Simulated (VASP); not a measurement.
**Ti3Sn: equation of state with PBEsol**

Crystal: Ti3Sn.

```xyz
4
Lattice="4.1569 0.0000 0.0000 0.0000 4.1569 0.0000 0.0000 0.0000 4.1569" Properties=species:S:1:pos:R:3 pbc="T T T"
Sn    0.0000    0.0000    0.0000
Ti    0.0000    2.0785    2.0785
Ti    2.0785    0.0000    2.0785
Ti    2.0785    2.0785    0.0000
```

Measurements of this composition are mostly on another form, of space group No. 194.

```json
{"Program": "VASP 6.6.1", "Task": "equation of state", "Functional": "PBEsol", "Potentials or basis": "VASP PAW PBE potentials, release 64 (Sn_d, Ti_sv)", "Cutoff": "520 eV", "k mesh": "7 × 7 × 7", "Occupations": "fermi-dirac, width 0.05 eV", "Spin": "no spin polarisation"}
```

* Equilibrium volume: 17.39 Å³/atom
* Bulk modulus: 123 GPa
* Pressure derivative of the bulk modulus: 4.0

Energy against volume, from the lowest point:
```tsv
volume (Å³/atom)	energy (meV/atom)
16.881	5.59
17.240	0.00
17.599	0.37
17.958	6.08
18.317	16.64
18.676	31.58
19.035	50.45
```

All runs of the series together: 3.4 min on 1 thread of AMD EPYC 9R14 (Zen 4), on a shared host.

Caveat: the PAW data sets were made with another functional, which shifts forces and pressure a little.
